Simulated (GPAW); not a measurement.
Runs of GPAW 26.7.0 on Zr. The structure is hexagonal, space group P6_3/mmc (No. 194). The conventional cell has a = 3.232 Å, b = 3.232 Å, c = 5.147 Å, α = 90.00°, β = 90.00°, γ = 120.00°. Around Zr (site symmetry -6m2) lie 12 Zr at 3.18 to 3.23 Å. 

```tsv
level	gap on the mesh (eV)	pressure (GPa)	relaxed volume (Å³/atom)
PBEsol+D3(BJ)	none	-0.1	(b)
PBEsol+D4	none	-0.1	22.24
PBEsol+D3(BJ)+ATM	none	-0.1	(a)
PBEsol	none	-0.1	22.44
PBEsol+D3	none	-0.1	21.71
```

Alike in all rows: task relaxation of cell and atoms; potentials or basis PAW data sets generated in the run's folder for this functional, pw; no spin polarisation; cell relaxed; k mesh 8 × 8 × 5; cutoff (eV) 600; smearing fermi-dirac 0.05 eV.

**Question.** Fill in the values left out.

**Answer.** (a) 21.60; (b) 21.46.

Caveats: the real-space grid changes only in steps as the cell moves; pairwise dispersion overbinds metals, which lowers pressure and volume (some runs).

A k mesh can miss the band edges, and the runs leave out spin-orbit coupling on Zr.

A gap of «none» marks a metal or a gap under the smearing width.

Timing: 5 timed runs behind this (inputs of 2 atoms) needed 84 s to 2 min of wall time each (median 2 min), on one thread of Arm Neoverse V2. Among them: PBEsol cell relaxation, 84 s; PBEsol+D3(BJ) cell relaxation, 2 min. Each time covers all that its run computed. The hosts were shared with other jobs.
